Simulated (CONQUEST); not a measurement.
# ScAs (Fm-3m) in CONQUEST: notebook, part 2 of 2

CONQUEST 1.3. The steps go on from the part before.

## 3. Single point, LDA (atoms moved at random, drawn with an rms of 0.15 Å)

Input file Conquest_input:

```
IO.Title ScAs
IO.Coordinates coords.dat
IO.FractionalAtomicCoords T
IO.Iprint 2
IO.Iprint_init 1
General.NumberOfSpecies 2
General.PseudopotentialType hamann
AtomMove.TypeOfRun static
AtomMove.FullStress T
Grid.GridCutoff 150
DM.SolutionMethod diagon
Diag.MPMesh T
Diag.GammaCentred T
Diag.MPMeshX 5
Diag.MPMeshY 5
Diag.MPMeshZ 3
Diag.kT 0.00183747
minE.SCTolerance 1e-6
Basis.MultisiteSF T
Multisite.LFD T
Multisite.Smear T
SC.MaxIters 100
IO.AtomChargeOutput T
IO.DumpChargeDensity T
IO.DumpTotPot T
%block ChemicalSpeciesLabel
1 74.920 As
2 44.960 Sc
%endblock
%block As
Atom.NumberOfSupports 9
Atom.MultisiteRange 6.5
Atom.LFDRange 6.5
%endblock
%block Sc
Atom.NumberOfSupports 10
Atom.MultisiteRange 6.5
Atom.LFDRange 6.5
%endblock
```

Input file coords.dat:

```
    7.3012052908     0.0000000000     0.0000000000
    0.0000000000     7.3012052908     0.0000000000
    0.0000000000     0.0000000000    10.3254635450
4
  0.0309040000   0.9821290000   0.4992450000 1 T T T
  0.5309040000   0.4821290000   0.9992450000 1 T T T
  0.0166715000   0.0374615000   0.9901815000 2 T T T
  0.5166715000   0.5374615000   0.4901815000 2 T T T
```

Potentials or basis: PseudoDojo NC LDA, SZP, multi-site functions of range 6.5 bohr, grid cutoff 150 Ha.

On the command line:

```
$ Conquest
```

Output:

```text
Simulation cell dimensions:     7.3012 a0 x     7.3012 a0 x    10.3255 a0

      Atomic coordinates (a0)
         Atom         X         Y         Z  Species
            1    0.2256    7.1707    5.1549        1
            2    3.8762    3.5201   10.3177        1
            3    0.1217    0.2735   10.2241        2
            4    3.7723    3.9241    5.0614        2

         Monkhorst-Pack mesh:   5 x   5 x   3 gamma-centred
        This calculation includes non-local pseudopotentials,
         with a maximum core radius of      8.02338350

    Job title: ScAs
    Job to be run: static calculation

    Ground state search:
      Support functions represented with PAO basis
      Multi-site SFs used with local filter diagonalisation
      Non-spin-polarised electrons
      Solving for the K matrix using diagonalisation
      Using Fermi-Dirac smearing

    Integration grid size:     48 x   48 x   60

    Integration grid spacing:  0.152 a0 x 0.152 a0 x 0.172 a0

    Number of species:  2
    --------------------------------------------------------
    |   #  mass (au)  Charge (e)  SF Rad (a0)  NSF  Label  |
    --------------------------------------------------------
    |   1     74.920      15.000       13.380    9  As     |
    |   2     44.960      11.000       14.523   10  Sc     |
    --------------------------------------------------------

          PAOs are contracted to multi-site support functions
          SCF tolerance:                 0.00000100
          SCF iterations:               100

    LibXC version:  6. 2. 2
    Using the LDA functional Slater exchange
    Using the LDA functional Perdew & Wang

           radial cut-off to be used is taken to be max PAO cut-off radius for this species:    6.879799

           greatest ang. mom. for making density from PAOs:  2

           radial cut-off to be used is taken to be max PAO cut-off radius for this species:    8.023384

           greatest ang. mom. for making density from PAOs:  2
    Minimum blocs/proc is     2160. Maximum blocs/proc is     2160
    set_atom_dens: In set_atomic_density, electrons :      52.000000000000
 matrix_size & matrix_size_padH =           38          38

    Screened ion int: energy:    -235.579448659242 Ha

    new_SC_potl: Starting.  Tolerance:  0.10000E-05

    PulayMixSC: Starting Pulay mixing, A_up =  0.500 A_dn =  0.500
    PulayMixSC: Spin non-polarised calculation.
          Harris-Foulkes Energy            :      -308.842473762191844 Ha
          GroundState Energy (E-(1/2)TS)   :      -308.842556862255208 Ha
          Free Energy (E-TS)               :      -308.842639962318572 Ha
          DFT Total Energy                 :      -308.773119176479781 Ha
          Total number of electrons        :        52.000000000000497
    PulayMixSC: Pulay iteration     1 residual:              0.21106E-02
          Harris-Foulkes Energy            :      -308.826919849320689 Ha
          GroundState Energy (E-(1/2)TS)   :      -308.826988252919364 Ha
          Free Energy (E-TS)               :      -308.827056656517982 Ha
          DFT Total Energy                 :      -308.795651231165664 Ha
          Total number of electrons        :        52.000026751080192
    PulayMixSC: Pulay iteration     2 residual:              0.13351E-02
          Harris-Foulkes Energy            :      -308.819054527686433 Ha
          GroundState Energy (E-(1/2)TS)   :      -308.819121091083730 Ha
          Free Energy (E-TS)               :      -308.819187654480970 Ha
          DFT Total Energy                 :      -308.817877615341615 Ha
          Total number of electrons        :        52.000037594650109
    PulayMixSC: Pulay iteration     3 residual:              0.42897E-03
          Harris-Foulkes Energy            :      -308.818852607207759 Ha
          GroundState Energy (E-(1/2)TS)   :      -308.818917946329634 Ha
          Free Energy (E-TS)               :      -308.818983285451566 Ha
          DFT Total Energy                 :      -308.818704962110701 Ha
          Total number of electrons        :        52.000055391005745
    PulayMixSC: Pulay iteration     4 residual:              0.10156E-03
          Harris-Foulkes Energy            :      -308.818793594567296 Ha
          GroundState Energy (E-(1/2)TS)   :      -308.818859307411230 Ha
          Free Energy (E-TS)               :      -308.818925020255165 Ha
          DFT Total Energy                 :      -308.818792688506733 Ha
          Total number of electrons        :        52.000056838022090
    PulayMixSC: Pulay iteration     5 residual:              0.13773E-04
          Harris-Foulkes Energy            :      -308.818773043449369 Ha
          GroundState Energy (E-(1/2)TS)   :      -308.818838700868241 Ha
          Free Energy (E-TS)               :      -308.818904358287114 Ha
          DFT Total Energy                 :      -308.818773017440208 Ha
          Total number of electrons        :        52.000057485321065
    PulayMixSC: Pulay iteration     6 residual:              0.19261E-05
          Harris-Foulkes Energy            :      -308.818773252188123 Ha
          GroundState Energy (E-(1/2)TS)   :      -308.818838908126565 Ha
          Free Energy (E-TS)               :      -308.818904564064951 Ha
          DFT Total Energy                 :      -308.818773250076561 Ha
          Total number of electrons        :        52.000058088390645
    PulayMixSC: Pulay iteration     7 residual:              0.42242E-06
    PulayMixSC: Reached SCF tolerance of  0.42242E-06 after      7 iterations
      | Number of electrons      =        52.000058
      |* band energy as 2Tr[K.H] =       -59.562661302850238 Ha
      |  screened ion-ion energy =      -235.579448659242416 Ha
      |  Ha correction           =         0.759723168070663 Ha
      |  XC correction           =       -14.436378511731117 Ha
      | GS Energy as E-(1/2)TS   =      -308.818838908126565 Ha
      | Free Energy as E-TS      =      -308.818904564064951 Ha
      |* Harris-Foulkes energy   =      -308.818773252188123 Ha
      |* DFT total energy        =      -308.818773250076561 Ha
      |  estimated accuracy      =        -0.000000002111562 Ha

    force: Forces on atoms (Ha/a0)
    force:  Atom   X              Y              Z
    force:     1  -0.0066872229   0.0225295793  -0.0050066801
    force:     2  -0.0066872229   0.0225295793  -0.0050066801
    force:     3   0.0068843744  -0.0223533473   0.0050401647
    force:     4   0.0068843744  -0.0223533473   0.0050401647

    force: Maximum force :        0.02252958(Ha/a0) on atom         2 in y direction
    force: Force Residual:        0.02397747 Ha/a0
    force: Total stress:          0.29613619     1.36072650     0.13199786 GPa
                             1.35386571     2.01622645    -0.42138179
                             0.13326683    -0.42211040     4.05762281
    force: Average pressure:     -2.12332848 GPa

    force: Finished force
    get_E_and_F: Change in energy during last step of electronic optimisation: -0.20874E-06

    BIBLIOGRAPHY: Please consider citing the following references in the conquest.bib file

    CONQUEST:         Bowler2002pt, Miyazaki2004, Nakata2020
    Basis:            Bowler2019, Nakata2014, Nakata2015
    DM:               Bowler:2006xr
    Pseudopotentials: Hamann2013, Bowler2019
    XC references from LibXC:
      P. A. M. Dirac.,  Math. Proc. Cambridge Philos. Soc. 26, 376 (1930)
```

Results:

```
Free energy            : -8403.3905 eV
Pressure               : -2.1 GPa
Largest force          : 1.236 eV/Å
Band gap on the k mesh : none (metal or under the smearing width)
```

Forces on the atoms (eV/Å):
```
As  -0.344  1.159 -0.257
As  -0.344  1.159 -0.257
Sc   0.354 -1.149  0.259
Sc   0.354 -1.149  0.259
```

Levels at points of the mesh, in eV from the Fermi level:
```
           k point  band 23  band 24  band 25  band 26  band 27  band 28  band 29  band 30
(0.00, 0.00, 0.00)    -1.09     0.05     0.14     0.14     0.19     0.81     1.14     1.78
```

Caveat: the k mesh is coarse (spacing up to 0.38 Å⁻¹), so the values aren't converged; the atomic basis is small; multi-site functions contract the basis, which raises the energy a little and makes forces and stress less exact; the box holds several primitive cells, so bands are folded and the points are those of the box's own zone; Mulliken populations in this basis give charges of the wrong sign for these elements, so they aren't listed; the basis of atomic orbitals isn't converged, which shifts pressures, moduli and gaps.

## 4. Single point, LDA-GTH (volume scaled by 1.08)

Input file Conquest_input:

```
IO.Title ScAs
IO.Coordinates coords.dat
IO.FractionalAtomicCoords T
IO.Iprint 2
IO.Iprint_init 1
General.NumberOfSpecies 2
General.PseudopotentialType hamann
General.FunctionalType 2
General.DifferentFunctional T
AtomMove.TypeOfRun static
AtomMove.FullStress T
Grid.GridCutoff 100
DM.SolutionMethod diagon
Diag.MPMesh T
Diag.GammaCentred T
Diag.MPMeshX 6
Diag.MPMeshY 6
Diag.MPMeshZ 4
Diag.kT 0.00183747
minE.SCTolerance 1e-5
Basis.MultisiteSF T
Multisite.LFD T
Multisite.Smear T
SC.MaxIters 100
IO.AtomChargeOutput T
General.NeutralAtomProjector T
General.EnergyUnits eV
%block ChemicalSpeciesLabel
1 74.920 As
2 44.960 Sc
%endblock
%block As
Atom.NumberOfSupports 9
Atom.MultisiteRange 8
Atom.LFDRange 8
%endblock
%block Sc
Atom.NumberOfSupports 10
Atom.MultisiteRange 8
Atom.LFDRange 8
%endblock
```

Input file coords.dat:

```
    7.4909312577     0.0000000000     0.0000000000
    0.0000000000     7.4909312577     0.0000000000
    0.0000000000     0.0000000000    10.5937765809
4
  0.0000000000   0.0000000000   0.5000000000 1 T T T
  0.5000000000   0.5000000000   0.0000000000 1 T T T
  0.0000000000   0.0000000000   0.0000000000 2 T T T
  0.5000000000   0.5000000000   0.5000000000 2 T T T
```

Potentials or basis: PseudoDojo NC LDA, DZP, multi-site functions of range 8 bohr, grid cutoff 100 Ha.

On the command line:

```
$ Conquest
```

The run converged. Its results:

- Free energy: -8404.0979 eV
- Pressure: -9.2 GPa
- Band gap on the k mesh: none (metal or under the smearing width)
- Mulliken charges: As -1.18; Sc +1.18 e

Caveat: Mulliken charges move with the basis; multi-site functions contract the basis, which raises the energy a little and makes forces and stress less exact; the basis of atomic orbitals isn't converged, which shifts pressures, moduli and gaps; the run breaks the cell's symmetry a little.

## 5. Single point, PBEsol, collinear spin, antiferromagnetic start

Input file Conquest_input:

```
IO.Title ScAs
IO.Coordinates coords.dat
IO.FractionalAtomicCoords T
IO.Iprint 2
IO.Iprint_init 1
General.NumberOfSpecies 3
General.PseudopotentialType hamann
AtomMove.TypeOfRun static
AtomMove.FullStress T
Grid.GridCutoff 150
DM.SolutionMethod diagon
Diag.MPMesh T
Diag.GammaCentred T
Diag.MPMeshX 5
Diag.MPMeshY 5
Diag.MPMeshZ 3
Diag.kT 0.00099223
minE.SCTolerance 1e-6
SC.MaxIters 100
IO.AtomChargeOutput T
Spin.SpinPolarised T
Spin.FixSpin F
SC.LinearMixingFactor 0.3
SC.MaxPulay 8
IO.DumpChargeDensity T
IO.DumpTotPot T
%block ChemicalSpeciesLabel
1 74.920 As_1
2 74.920 As_2
3 44.960 Sc
%endblock
%block As_1
Atom.SpinNeUp 7.7500
Atom.SpinNeDn 7.2500
%endblock
%block As_2
Atom.SpinNeUp 7.2500
Atom.SpinNeDn 7.7500
%endblock
%block Sc
Atom.SpinNeUp 5.5000
Atom.SpinNeDn 5.5000
%endblock
```

Input file coords.dat:

```
    7.3012052908     0.0000000000     0.0000000000
    0.0000000000     7.3012052908     0.0000000000
    0.0000000000     0.0000000000    10.3254635450
4
  0.0000000000   0.0000000000   0.5000000000 1 T T T
  0.5000000000   0.5000000000   0.0000000000 2 T T T
  0.0000000000   0.0000000000   0.0000000000 3 T T T
  0.5000000000   0.5000000000   0.5000000000 3 T T T
```

Potentials or basis: PseudoDojo NC PBEsol, SZP, grid cutoff 150 Ha.

On the command line:

```
$ Conquest
```

It converged, with:

| Item | Value |
| --- | --- |
| Free energy | -8399.6703 eV |
| Pressure | -1.7 GPa |
| Band gap on the k mesh | none (metal or under the smearing width) |
| Net moment | 0.00 μB per cell |
| Mulliken charges | As -0.62; Sc +0.62 e |

Stress tensor (GPa, compression positive):
```
-1.99  0.00  0.00
 0.00 -1.99  0.00
 0.00  0.00 -1.17
```

Caveat: the k mesh is coarse (spacing up to 0.38 Å⁻¹), so the values aren't converged; the atomic basis is small; Mulliken charges move with the basis; the basis of atomic orbitals isn't converged, which shifts pressures, moduli and gaps.

## 6. Single point, LDA-GTH (atoms moved at random, drawn with an rms of 0.02 Å)

Input file Conquest_input:

```
IO.Title ScAs
IO.Coordinates coords.dat
IO.FractionalAtomicCoords T
IO.Iprint 2
IO.Iprint_init 1
General.NumberOfSpecies 2
General.PseudopotentialType hamann
General.DistanceUnits A
General.FunctionalType 2
General.DifferentFunctional T
AtomMove.TypeOfRun static
AtomMove.FullStress T
Grid.GridCutoff 150
DM.SolutionMethod diagon
Diag.MPMesh T
Diag.GammaCentred T
Diag.MPMeshX 7
Diag.MPMeshY 7
Diag.MPMeshZ 5
Diag.kT 0.00036749
minE.SCTolerance 1e-6
Diag.SmearingType 1
Diag.MPOrder 2
SC.MaxIters 100
IO.AtomChargeOutput T
General.NeutralAtom F
%block ChemicalSpeciesLabel
1 74.920 As
2 44.960 Sc
%endblock
```

Input file coords.dat:

```
    3.8636314520     0.0000000000     0.0000000000
    0.0000000000     3.8636314520     0.0000000000
    0.0000000000     0.0000000000     5.4640000000
4
  0.4990205000   0.5014715000   0.0019145000 1 T T T
  0.9990205000   0.0014715000   0.5019145000 1 T T T
  0.0028930000   0.0075290000   0.0001470000 2 T T T
  0.5028930000   0.5075290000   0.5001470000 2 T T T
```

Potentials or basis: PseudoDojo NC LDA, SZP, grid cutoff 150 Ha.

On the command line:

```
$ Conquest
```

It converged, with:

```yaml
Free_energy: -8404.5225 eV
Pressure: -4.1 GPa
Largest_force: 0.182 eV/Å
Band_gap_on_the_k_mesh: none (metal or under the smearing width)
Mulliken_charges: As -0.62; Sc +0.62 e
```

Forces in eV/Å, atoms in the order of the input:
```
As   0.087  0.136 -0.052
As   0.087  0.136 -0.052
Sc  -0.101 -0.142  0.052
Sc  -0.101 -0.142  0.052
```

Caveat: the log labels positions in bohr as Å; the atomic basis is small; Mulliken charges move with the basis; the basis of atomic orbitals isn't converged, which shifts pressures, moduli and gaps.

## 7. For comparison

An earlier run on the cell as given: functional PBE; potentials or basis PseudoDojo NC PBE, DZP, grid cutoff 150 Ha; k mesh 7 × 7 × 5; occupations fermi-dirac, width 0.05 eV; no spin polarisation.

* Pressure: 1.5 GPa
* Band gap on the k mesh: none (metal or under the smearing width)
* Mulliken charges: As -0.83; Sc +0.83 e

## 8. Overview

| task | level | potentials or basis | spin | cell | k mesh | smearing | optimiser | max steps of the ions | SCF tolerance | other keys | mesh quality | gap on the mesh (eV) | pressure (GPa) | largest force (eV/Å) |
| --- | --- | --- | --- | --- | --- | --- | --- | --- | --- | --- | --- | --- | --- | --- |
| relaxation of the atoms | PBEint | PseudoDojo NC PBE, SZ, grid cutoff 150 Ha | off | atoms relaxed from: atoms moved at random, drawn with an rms of 0.15 Å | 7 × 7 × 5 | methfessel-paxton of order 1 0.2 eV | cg | 30 | 1e-06 | General.PartitionMethod = Hilbert; SC.LateStageReset = 2 | not flagged | none | -1.6 | 0.01 |
| single point | LDA | PseudoDojo NC LDA, SZP, multi-site functions of range 6.5 bohr, grid cutoff 150 Ha | off | atoms moved at random, drawn with an rms of 0.15 Å | 5 × 5 × 3 | fermi-dirac 0.05 eV | - | - | 1e-06 | - | coarse | none | -2.1 | 1.24 |
| single point | LDA-GTH | PseudoDojo NC LDA, DZP, multi-site functions of range 8 bohr, grid cutoff 100 Ha | off | volume scaled by 1.08 | 6 × 6 × 4 | fermi-dirac 0.05 eV | - | - | 1e-05 | General.NeutralAtomProjector = T; General.EnergyUnits = eV; … | not flagged | none | -9.2 | - |
| single point | PBEsol | PseudoDojo NC PBEsol, SZP, grid cutoff 150 Ha | collinear, antiferromagnetic start | as given | 5 × 5 × 3 | fermi-dirac 0.027 eV | - | - | 1e-06 | - | coarse | none | -1.7 | - |
| single point | LDA-GTH | PseudoDojo NC LDA, SZP, grid cutoff 150 Ha | off | atoms moved at random, drawn with an rms of 0.02 Å | 7 × 7 × 5 | methfessel-paxton of order 2 0.01 eV | - | - | 1e-06 | General.NeutralAtom = F | not flagged | none | -4.1 | 0.18 |
| single point | PBE | PseudoDojo NC PBE, DZP, grid cutoff 150 Ha | off | as given | 7 × 7 × 5 | fermi-dirac 0.05 eV | - | - | 1e-06 | - | not flagged | none | 1.5 | - |

Caveats: some runs use coarse meshes; the basis of atomic orbitals isn't converged, which shifts pressures, moduli and gaps; the atomic basis is small (some runs); multi-site functions contract the basis, which raises the energy a little and makes forces and stress less exact (some runs); the box holds several primitive cells, so bands are folded and the points are those of the box's own zone (some runs); the run breaks the cell's symmetry a little (some runs); the potentials were made for another functional, which shifts forces and pressure (some runs); the energies along the path lack the entropy term of the smearing (some runs).

Absolute energies hang on the potentials; compare differences alone.
